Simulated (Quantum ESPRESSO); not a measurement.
# SiC (Moissanite 3C) (F-43m) in Quantum ESPRESSO: band structure with SCAN

Aim: the band structure of SiC (Moissanite 3C) with SCAN.

Program: Quantum ESPRESSO 7.5. These are calculated values, not measurements. Logs are shortened: lines on timing, memory, paths and dates and some standing lists are left out, and cuts for length are marked.

**The experiment to reproduce.**

From “Insight into the structural, elastic and electronic properties of a new orthorhombic 6O-SiC polytype”, 2020, pmc:7200658, for a bulk crystal of SiC: band gap 2.4 eV (indirect).

How close the calculation comes is told below.

## (1) The crystal as given

Symmetry: F-43m, No. 216, cubic system. The conventional cell has a = 4.358 Å, b = 4.358 Å, c = 4.358 Å, α = 90.00°, β = 90.00°, γ = 90.00°. Si (site symmetry -43m) has 4 C at 1.89 Å as nearest neighbours. Around C (site symmetry -43m) lie 4 Si at 1.89 Å.

## (2) Band structure, SCAN

File pw.in:

```
&CONTROL
  calculation = 'scf'
  prefix = 'pwscf'
  outdir = './tmp'
  pseudo_dir = './pseudo'
  tprnfor = .true.
  tstress = .true.
  disk_io = 'low'
/
&SYSTEM
  ibrav = 0
  nat = 2
  ntyp = 2
  ecutwfc = 88
  nbnd = 9
  input_dft = 'scan'
  occupations = 'smearing'
  smearing = 'fd'
  degauss = 0.00367493
  nosym = .true.
/
&ELECTRONS
  conv_thr = 1d-08
  electron_maxstep = 120
  mixing_beta = 0.5
/
ATOMIC_SPECIES
Si    28.0850 Si_ONCV_PBE-1.2.upf
C     12.0110 C_ONCV_PBE-1.2.upf
CELL_PARAMETERS angstrom
   0.0000000000    2.1790000000    2.1790000000
   2.1790000000    0.0000000000    2.1790000000
   2.1790000000    2.1790000000    0.0000000000
ATOMIC_POSITIONS crystal
Si     0.0000000000    0.0000000000    0.0000000000
C      0.7500000000    0.7500000000    0.7500000000
K_POINTS automatic
8 8 8 0 0 0
```

File bands.in:

```
&CONTROL
  calculation = 'bands'
  prefix = 'pwscf'
  outdir = './tmp'
  pseudo_dir = './pseudo'
  disk_io = 'low'
  verbosity = 'high'
/
&SYSTEM
  ibrav = 0
  nat = 2
  ntyp = 2
  ecutwfc = 88
  nbnd = 9
  input_dft = 'scan'
  occupations = 'smearing'
  smearing = 'fd'
  degauss = 0.00367493
  nosym = .true.
/
&ELECTRONS
  conv_thr = 1d-08
  electron_maxstep = 120
  mixing_beta = 0.5
  diago_full_acc = .true.
  startingwfc = 'random'
/
ATOMIC_SPECIES
Si    28.0850 Si_ONCV_PBE-1.2.upf
C     12.0110 C_ONCV_PBE-1.2.upf
CELL_PARAMETERS angstrom
   0.0000000000    2.1790000000    2.1790000000
   2.1790000000    0.0000000000    2.1790000000
   2.1790000000    2.1790000000    0.0000000000
ATOMIC_POSITIONS crystal
Si     0.0000000000    0.0000000000    0.0000000000
C      0.7500000000    0.7500000000    0.7500000000
K_POINTS crystal
60
 0.0000000000  0.0000000000  0.0000000000 1
 0.0625000000  0.0000000000  0.0625000000 1
 0.1250000000  0.0000000000  0.1250000000 1
 0.1875000000  0.0000000000  0.1875000000 1
 0.2500000000  0.0000000000  0.2500000000 1
 0.3125000000  0.0000000000  0.3125000000 1
 0.3750000000  0.0000000000  0.3750000000 1
 0.4375000000  0.0000000000  0.4375000000 1
 0.5000000000  0.0000000000  0.5000000000 1
 0.5000000000  0.0625000000  0.5625000000 1
 0.5000000000  0.1250000000  0.6250000000 1
 0.5000000000  0.1875000000  0.6875000000 1
 0.5000000000  0.2500000000  0.7500000000 1
 0.4375000000  0.3125000000  0.7500000000 1
 0.3750000000  0.3750000000  0.7500000000 1
 0.3375000000  0.3375000000  0.6750000000 1
 0.3000000000  0.3000000000  0.6000000000 1
 0.2625000000  0.2625000000  0.5250000000 1
 0.2250000000  0.2250000000  0.4500000000 1
 0.1875000000  0.1875000000  0.3750000000 1
 0.1500000000  0.1500000000  0.3000000000 1
 0.1125000000  0.1125000000  0.2250000000 1
 0.0750000000  0.0750000000  0.1500000000 1
 0.0375000000  0.0375000000  0.0750000000 1
 0.0000000000  0.0000000000  0.0000000000 1
 0.0625000000  0.0625000000  0.0625000000 1
 0.1250000000  0.1250000000  0.1250000000 1
 0.1875000000  0.1875000000  0.1875000000 1
 0.2500000000  0.2500000000  0.2500000000 1
 0.3125000000  0.3125000000  0.3125000000 1
 0.3750000000  0.3750000000  0.3750000000 1
 0.4375000000  0.4375000000  0.4375000000 1
 0.5000000000  0.5000000000  0.5000000000 1
 0.5250000000  0.4500000000  0.5250000000 1
 0.5500000000  0.4000000000  0.5500000000 1
 0.5750000000  0.3500000000  0.5750000000 1
 0.6000000000  0.3000000000  0.6000000000 1
 0.6250000000  0.2500000000  0.6250000000 1
 0.5833333333  0.2500000000  0.6666666667 1
 0.5416666667  0.2500000000  0.7083333333 1
 0.5000000000  0.2500000000  0.7500000000 1
 0.5000000000  0.2857142857  0.7142857143 1
 0.5000000000  0.3214285714  0.6785714286 1
 0.5000000000  0.3571428571  0.6428571429 1
 0.5000000000  0.3928571429  0.6071428571 1
 0.5000000000  0.4285714286  0.5714285714 1
 0.5000000000  0.4642857143  0.5357142857 1
 0.5000000000  0.5000000000  0.5000000000 1
 0.4821428571  0.4821428571  0.5357142857 1
 0.4642857143  0.4642857143  0.5714285714 1
 0.4464285714  0.4464285714  0.6071428571 1
 0.4285714286  0.4285714286  0.6428571429 1
 0.4107142857  0.4107142857  0.6785714286 1
 0.3928571429  0.3928571429  0.7142857143 1
 0.3750000000  0.3750000000  0.7500000000 1
 0.6250000000  0.2500000000  0.6250000000 1
 0.5937500000  0.1875000000  0.5937500000 1
 0.5625000000  0.1250000000  0.5625000000 1
 0.5312500000  0.0625000000  0.5312500000 1
 0.5000000000  0.0000000000  0.5000000000 1
```

Potentials or basis: SG15 PBE 1.2.

On the command line:

```sh
> OMP_NUM_THREADS=1 mpirun -n 2 pw.x -nk 2 -in pw.in > pw.out
> OMP_NUM_THREADS=1 mpirun -n 2 pw.x -nk 2 -in bands.in > bands.out
```

pw.out:

```text
This program is part of the open-source Quantum ESPRESSO suite
     for quantum simulation of materials; please cite
         "P. Giannozzi et al., J. Phys.:Condens. Matter 21 395502 (2009);
         "P. Giannozzi et al., J. Phys.:Condens. Matter 29 465901 (2017);
         "P. Giannozzi et al., J. Chem. Phys. 152 154105 (2020);
     in publications or presentations arising from this work. More details at

     IMPORTANT: XC functional enforced from input :
     Exchange-correlation= SCAN
                           (   0   0   0   0   0 263 267)
     Any further DFT definition will be discarded
     Please, verify this is what you really want

     K-points division:     npool     =       2
     Subspace diagonalization in iterative solution of the eigenvalue problem:
     a serial algorithm will be used

     G-vector sticks info
     --------------------
     sticks:   dense  smooth     PW     G-vecs:    dense   smooth      PW
     Sum         823     823    253                15593    15593    2733

     Using Slab Decomposition

     bravais-lattice index     =            0
     lattice parameter (alat)  =       5.8233  a.u.
     unit-cell volume          =     139.6363 (a.u.)^3
     number of atoms/cell      =            2
     number of atomic types    =            2
     number of electrons       =         8.00
     number of Kohn-Sham states=            9
     kinetic-energy cutoff     =      88.0000  Ry
     charge density cutoff     =     352.0000  Ry
     scf convergence threshold =      1.0E-08
     mixing beta               =       0.5000
     number of iterations used =            8  plain     mixing
     Exchange-correlation= SCAN
                           (   0   0   0   0   0 263 267)

     celldm(1)=   5.823326  celldm(2)=   0.000000  celldm(3)=   0.000000
     celldm(4)=   0.000000  celldm(5)=   0.000000  celldm(6)=   0.000000

     crystal axes: (cart. coord. in units of alat)
               a(1) = (   0.000000   0.707107   0.707107 )
               a(2) = (   0.707107   0.000000   0.707107 )
               a(3) = (   0.707107   0.707107   0.000000 )

     reciprocal axes: (cart. coord. in units 2 pi/alat)
               b(1) = ( -0.707107  0.707107  0.707107 )
               b(2) = (  0.707107 -0.707107  0.707107 )
               b(3) = (  0.707107  0.707107 -0.707107 )

     PseudoPot. # 1 for Si read from file:
     Si_ONCV_PBE-1.2.upf
     Pseudo is Norm-conserving, Zval =  4.0
     Generated using ONCVPSP code by D. R. Hamann
     Using radial grid of  602 points,  4 beta functions with:
                l(1) =   0
                l(2) =   0
                l(3) =   1
                l(4) =   1

     PseudoPot. # 2 for C  read from file:
     C_ONCV_PBE-1.2.upf
     Pseudo is Norm-conserving, Zval =  4.0
     Generated using ONCVPSP code by D. R. Hamann
     Using radial grid of  602 points,  4 beta functions with:
                l(1) =   0
                l(2) =   0
                l(3) =   1
                l(4) =   1

     atomic species   valence    mass     pseudopotential
     Si                4.00    28.08500     Si( 1.00)
     C                 4.00    12.01100     C ( 1.00)

     No symmetry found

   Cartesian axes

     site n.     atom                  positions (alat units)
         1        Si     tau(   1) = (   0.0000000   0.0000000   0.0000000  )
         2        C      tau(   2) = (   1.0606602   1.0606602   1.0606602  )

     number of k points=   260  Fermi-Dirac smearing, width (Ry)=  0.0037

     Number of k-points >= 100: set verbosity='high' to print them.

     Dense  grid:    15593 G-vectors     FFT dimensions: (  36,  36,  36)

     WARNING: libxc functional with ID  263 depends
      on external parameters: check the user_guide of
      QE if you need to modify them or to check their
      default values.

     Initial potential from superposition of free atoms

     starting charge       7.9468, renormalised to       8.0000
     Starting wfcs are random

     Self-consistent Calculation

     iteration #  1     ecut=    88.00 Ry     beta= 0.50
     Davidson diagonalization with overlap
     ethr =  1.00E-02,  avg # of iterations =  8.3

     total energy              =     -19.23547605 Ry
     estimated scf accuracy    <       1.98201995 Ry

     iteration #  2     ecut=    88.00 Ry     beta= 0.50
     Davidson diagonalization with overlap
     ethr =  1.00E-02,  avg # of iterations =  1.0

     total energy              =     -19.30512631 Ry
     estimated scf accuracy    <       0.18144031 Ry

     iteration #  3     ecut=    88.00 Ry     beta= 0.50
     Davidson diagonalization with overlap
     ethr =  2.27E-03,  avg # of iterations =  1.0

     total energy              =     -19.31041803 Ry
     estimated scf accuracy    <       0.01979975 Ry

     iteration #  4     ecut=    88.00 Ry     beta= 0.50
     Davidson diagonalization with overlap
     ethr =  2.47E-04,  avg # of iterations =  1.0

     total energy              =     -19.31105556 Ry
     estimated scf accuracy    <       0.00006276 Ry

     iteration #  5     ecut=    88.00 Ry     beta= 0.50
     Davidson diagonalization with overlap
     ethr =  7.85E-07,  avg # of iterations =  6.1

     total energy              =     -19.31117808 Ry
     estimated scf accuracy    <       0.00009193 Ry

     iteration #  6     ecut=    88.00 Ry     beta= 0.50
     Davidson diagonalization with overlap
     ethr =  7.85E-07,  avg # of iterations =  1.0

     total energy              =     -19.31118705 Ry
     estimated scf accuracy    <       0.00000528 Ry

     iteration #  7     ecut=    88.00 Ry     beta= 0.50
     Davidson diagonalization with overlap
     ethr =  6.60E-08,  avg # of iterations =  2.0

     total energy              =     -19.31118840 Ry
     estimated scf accuracy    <       0.00000100 Ry

     iteration #  8     ecut=    88.00 Ry     beta= 0.50
     Davidson diagonalization with overlap
     ethr =  1.25E-08,  avg # of iterations =  1.9

     total energy              =     -19.31118855 Ry
     estimated scf accuracy    <       0.00000002 Ry

     iteration #  9     ecut=    88.00 Ry     beta= 0.50
     Davidson diagonalization with overlap
     ethr =  2.01E-10,  avg # of iterations =  2.9

     total energy              =     -19.31118857 Ry
     estimated scf accuracy    <       0.00000001 Ry

     iteration # 10     ecut=    88.00 Ry     beta= 0.50
     Davidson diagonalization with overlap
     ethr =  1.38E-10,  avg # of iterations =  1.0

     End of self-consistent calculation

     Number of k-points >= 100: set verbosity='high' to print the bands.

     the Fermi energy is    10.2187 ev

!    total energy              =     -19.31118857 Ry
     estimated scf accuracy    <          7.3E-10 Ry
     smearing contrib. (-TS)   =      -0.00000000 Ry
     internal energy E=F+TS    =     -19.31118857 Ry

     The total energy is F=E-TS. E is the sum of the following terms:
     one-electron contribution =       5.35378834 Ry
     hartree contribution      =       2.36556555 Ry
     xc contribution           =      -6.09932069 Ry
     ewald contribution        =     -20.93122177 Ry

     convergence has been achieved in  10 iterations

     Forces acting on atoms (cartesian axes, Ry/au):

     atom    1 type  1   force =     0.00000016    0.00000022   -0.00000028
     atom    2 type  2   force =    -0.00000016   -0.00000022    0.00000028

     Total force =     0.000001     Total SCF correction =     0.000000
     SCF correction compared to forces is large: reduce conv_thr to get better values

     Computing stress (Cartesian axis) and pressure

          total   stress  (Ry/bohr**3)                   (kbar)     P=       12.38
   0.00008414   0.00000000  -0.00000000           12.38        0.00       -0.00
   0.00000000   0.00008414   0.00000000            0.00       12.38        0.00
  -0.00000000   0.00000000   0.00008414           -0.00        0.00       12.38

=------------------------------------------------------------------------------=
   JOB DONE.
=------------------------------------------------------------------------------=
```

It took 2.7 min on 2 MPI ranks of Arm Neoverse V1, shared host; peak memory 0.2 GiB.

What came out:

```yaml
Free_energy: -262.7421 eV
Pressure: 1.2 GPa
Band_gap_on_the_k_mesh: 1.69 eV, indirect (least direct gap 5.04 eV)
Band_gap_along_the_path: 1.69 eV, indirect (least direct gap 5.04 eV)
```

Levels at the corners of the path, in eV from the valence-band top:
```
point  band 2  band 3  band 4  band 5  band 6  band 7
    Γ    0.00    0.00    0.00    6.59    7.81    7.81
    X   -8.16   -3.35   -3.35    1.69    4.75   15.09
    W   -7.38   -5.17   -4.82    5.74   10.07   10.13
    K   -7.63   -5.73   -2.73    3.51    8.37   12.70
    Γ    0.00    0.00    0.00    6.59    7.81    7.81
    L   -8.88   -1.12   -1.12    5.81    7.76    7.76
    U   -7.63   -5.73   -2.73    3.51    8.37   12.70
    W   -7.38   -5.17   -4.82    5.74   10.07   10.13
    L   -8.88   -1.12   -1.12    5.81    7.76    7.76
    K   -7.63   -5.73   -2.73    3.51    8.37   12.70
    U   -7.63   -5.73   -2.73    3.51    8.37   12.70
    X   -8.16   -3.35   -3.35    1.69    4.75   15.09
```

Caveat: the potentials were made for another functional, which shifts forces and pressure.

## (3) How close it comes

Step 2. Measured gap of SiC: 2.4 eV (indirect; quoted in “Insight into the structural, elastic and electronic properties of a new orthorhombic 6O-SiC polytype”, 2020, pmc:7200658). This calculation gives 1.69 eV (-0.71 eV). The value is that of SCAN, without temperature or zero-point motion.
